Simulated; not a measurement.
**Levels at Γ against strain in GaP**

```xyz
2
Lattice="0.0000 2.7252 2.7252 2.7252 0.0000 2.7252 2.7252 2.7252 0.0000" Properties=species:S:1:pos:R:3 pbc="T T T"
Ga    0.0000    0.0000    0.0000
P     4.0879    4.0879    4.0879
```

Atom numbers follow the list: Ga1, P2.

The cell is COD entry 9008846, as deposited and not checked against the literature; nothing was relaxed.

Level of theory: DFT, PBEsol, all-electron LAPW, scalar-relativistic.

Settings: a Γ-centred 12×12×12 k mesh, Fermi–Dirac smearing of 0.08 eV, basis error target 0.5 meV/atom, no spin polarisation.

The strain is applied along the Cartesian axes of the cell as listed (γ is the engineering shear, twice εxy = εyz = εzx). Fractional coordinates are held (clamped ions).

Only quantities that a quadratic follows smoothly over the whole series are listed; rougher ones are left out.

```
      γ  singlet less doublet of the top filled triplet at Γ (eV)
-0.0200                                                     0.077
 0.0000                                                     0.000
 0.0100                                                    -0.051
 0.0200                                                    -0.110
```

Q: Fit the series and give the slopes at zero strain.

A: Least-squares fits y = p0 + p1 x + p2 x² to the rows give singlet less doublet of the top filled triplet at Γ (eV): p1 = -4.68, p2 = -41. These are clamped-ion slopes; letting the atoms relax inside the sheared cell changes them.

Q: One run, at γ = -0.0100, is withheld. Predict its row.

A: The fits give 0.043; the run gave 0.043.

Timing: 5 timed runs behind this (inputs of 2 atoms) took 40 to 77 s of wall time each (median 75 s), on one thread of Arm Neoverse V1 or Arm Neoverse V2. Launch command: `dft run input.yaml --threads 1 --pin off --max-ram 3072MiB --backend cpu --events-out ev --progress --plain --runs-dir out`. The hosts were shared, and the program was a development build.
